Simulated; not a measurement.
# Computed properties of NbN

```
CELL_PARAMETERS angstrom
2.96700 0.00000 0.00000
-1.48350 2.56950 0.00000
0.00000 0.00000 5.53800
ATOMIC_POSITIONS crystal
Nb 0.33333 0.66667 0.25000
Nb 0.66667 0.33333 0.75000
N 0.00000 0.00000 0.00000
N 0.00000 0.00000 0.50000
```

Atoms are numbered in the order listed.

The geometry is COD entry 1539168, unchecked; take it as a test cell.

Levels of theory: DFT, PBEsol, all-electron LAPW, scalar-relativistic; DFT, PBEsol, PAW with the program's default frozen-core files, scalar-relativistic.

For LAPW: a Γ-centred 14×14×7 k mesh, Fermi–Dirac smearing of 0.05 eV, basis error target 0.5 meV/atom, no spin polarisation. PAW takes a cutoff of 420 eV at this cell (files made with PBE, cores remade for this functional). The runs share mesh, smearing and spin set-up. Values come from LAPW unless marked.

```yaml
Bader_charges_from_the_PAW_run: Nb1 +1.59, N3 -1.59 e
Band_gap: "none: bands cross the Fermi level, a metal"
Density_of_states_at_the_Fermi_level_0.2_eV_bin: 0.75 states/eV per cell
Stress_xx_yy_zz_compression_positive: -3.33, -3.33, -4.54 GPa
Volume_per_atom: 10.56 Å³
```

(1) Give the computed value. Pressure at this cell.

(2) Give the computed value. Löwdin charges (with 0.13 e of the cell spilling out of the atomic basis, so their sizes and signs hang on that basis).

Answers

(1) -3.73 GPa.

(2) Nb1 0.67, N3 -0.61 e.

Of two timed runs behind this (inputs of 4 atoms), the shorter took 16 s of wall time and the longer 35 s, on one thread of AMD EPYC 9R45 (Zen 5). Launch command: `dft run input.yaml --threads 1 --pin off --max-ram 6144MiB --backend cpu --events-out ev --progress --plain --runs-dir out`. The hosts were shared with other jobs. The program was a development build.
